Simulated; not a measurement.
# Band edges of BeTe (F-43m)

```xyz
2
Lattice="0.0000 2.8284 2.8284 2.8284 0.0000 2.8284 2.8284 2.8284 0.0000" Properties=species:S:1:pos:R:3 pbc="T T T"
Be    0.0000    0.0000    0.0000
Te    4.2426    4.2426    4.2426
```

Level of theory, where no other is named: r²SCAN, all-electron LAPW, scalar-relativistic. k mesh 8×8×8, fixed occupations, basis error target 1 meV/atom. The cell was relaxed by PAW under this functional, which moved its volume by +6 % from the database entry's.

Extrema are searched on a 12×12×12 mesh and refined by Newton steps; masses come from band slopes 0.005 Å⁻¹ away, 1/m* = (1/ħ²) d²E/dk², negative for holes (the finite step makes the lightest masses up to about 3 % heavy). k is in units of the reciprocal vectors.

Problem. Where are the band edges, and is the gap direct?

Solution. The valence maximum lies at Gamma (0.000, 0.000, 0.000) and the conduction minimum at X (0.000, -0.500, -0.500), so the generalised Kohn-Sham gap of 2.374 eV is indirect; the least direct gap on the mesh is 4.040 eV.

Problem. What are the electron masses at the edge?

Solution. The principal masses are 0.251, 0.251, 2.05 mₑ. One valley has a density-of-states mass (m₁m₂m₃)^(1/3) = 0.505; 3 valleys give N^(2/3) times that, 1.05; the direction-averaged conductivity mass 3/Σ(1/mᵢ) is 0.355 mₑ.

Problem. Several bands lie at or near the hole edge, or its surface isn't an ellipsoid. What are the masses by direction?

Solution. 

```tsv
direction	branch from the edge	its level at the point (eV from the edge)	m*/mₑ
100	1	0.000	-0.348
100	2	0.000	-0.348
100	3	0.000	-0.206
110	1	0.000	-2.55
110	2	0.000	-0.347
110	3	0.000	-0.136
111	1	0.000	-0.82
111	2	0.000	-0.82
111	3	0.000	-0.123
11-2	1	0.000	-0.996
11-2	2	0.000	-0.488
11-2	3	0.000	-0.133
```

Problem. Along the Cartesian direction 110 the conduction slope is 0.08524 eV·Å one step out. What is it four steps out, and what does that say?

Solution. 0.3408 eV·Å, 3.998 times the first; a parabola would give 4, so the band is nearly parabolic here.

Problem. What electronic dielectric constant and refractive index follow from the same bands (independent particles)?

Solution. ε∞ = (7.12, 7.12, 7.12), so n ≈ √ε∞ = 2.67 (mean over directions) well under the gap and the normal reflectivity is ((n − 1)/(n + 1))² = 0.207. With the conductivity mass, a hydrogenic donor screened by ε∞ alone would bind by 13.6 eV × m*/ε∞² = 95 meV; static screening by the ions makes it shallower. Local fields, left out here, lower ε∞ by several per cent.

Problem. What gap does PAW give in the same cell?

Solution. 2.375 eV, 1 meV from the LAPW value.

Problem. Cells strained by ±0.5 % (all lengths, zz alone, equal engineering shears γ in yz, zx, xy; ions relaxed) give deformation potentials. How do the edge levels move, in eV per unit strain against the centre of the top valence set?

Solution. 

```json
{"point": "Gamma", "k": "0.00 0.00 0.00", "side": "valence", "bands": "3", "level (eV)": "0.000", "d/dlnV": "0.00", "d/dε_zz": "0.00", "d/dγ": "0.00*", "split/ε_zz": "5.53", "split/γ": "11.72"}
{"point": "X", "k": "0.00 -0.50 -0.50", "side": "valence", "bands": "2", "level (eV)": "-2.692", "d/dlnV": "3.84", "d/dε_zz": "1.47", "d/dγ": "0.00*", "split/ε_zz": "1.91", "split/γ": "11.53"}
{"point": "X", "k": "0.00 -0.50 -0.50", "side": "conduction", "bands": "1", "level (eV)": "2.374", "d/dlnV": "2.39", "d/dε_zz": "0.02", "d/dγ": "0.00*", "split/ε_zz": "–", "split/γ": "–"}
{"point": "X", "k": "-0.50 -0.50 0.00", "side": "valence", "bands": "2", "level (eV)": "-2.692", "d/dlnV": "3.84", "d/dε_zz": "8.57", "d/dγ": "0.00*", "split/ε_zz": "0.00", "split/γ": "11.53"}
{"point": "X", "k": "-0.50 -0.50 0.00", "side": "conduction", "bands": "1", "level (eV)": "2.374", "d/dlnV": "2.39", "d/dε_zz": "7.13", "d/dγ": "0.00*", "split/ε_zz": "–", "split/γ": "–"}
{"point": "L", "k": "0.00 0.50 0.00", "side": "valence", "bands": "2", "level (eV)": "-1.147", "d/dlnV": "1.73", "d/dε_zz": "1.73", "d/dγ": "-2.60", "split/ε_zz": "8.78", "split/γ": "4.62"}
{"point": "L", "k": "0.00 0.50 0.00", "side": "conduction", "bands": "1", "level (eV)": "3.513", "d/dlnV": "-2.81", "d/dε_zz": "-2.81", "d/dγ": "-4.26", "split/ε_zz": "–", "split/γ": "–"}
{"point": "L", "k": "0.50 0.50 0.50", "side": "valence", "bands": "2", "level (eV)": "-1.147", "d/dlnV": "1.73", "d/dε_zz": "1.73", "d/dγ": "7.81", "split/ε_zz": "8.78", "split/γ": "0.00"}
{"point": "L", "k": "0.50 0.50 0.50", "side": "conduction", "bands": "1", "level (eV)": "3.513", "d/dlnV": "-2.81", "d/dε_zz": "-2.81", "d/dγ": "12.77", "split/ε_zz": "–", "split/γ": "–"}
```

For the triplet at Γ the single level moves against the pair by 3bε_zz and by 3√3 d (γ/2), so b = -1.84 eV and d = -4.51 eV.

Sets with another level within 0.15 eV are left out, since it mixes in under strain; the reference set stays in any case. Entries marked * vanish by symmetry to first order; what they show is the residue of the finite step. These cells use a basis error target of 0.5 meV/atom.

Known limits: no spin-orbit coupling on heavy atoms; semilocal gaps are low, and what follows the gap (onsets, screening, light masses) shifts with it; without spin-orbit coupling, bands that meet at the valence top are not the light and heavy holes of experiment; the frozen-core PAW files of the compared runs were fitted under PBE, their cores solved anew for this functional.

Time and hardware: 12 timed runs behind this (inputs of 2 atoms) took 4.1 to 51 s of wall time each (median 15 s), on one thread of Intel Xeon Platinum 8488C (Sapphire Rapids). Of these: r2SCAN band structure, 40 s. Launch command: `dft run input.yaml --threads 1 --pin off --max-ram 3072MiB --backend cpu --events-out ev --progress --plain --runs-dir out`. The hosts were shared with other jobs. The program was a development build.
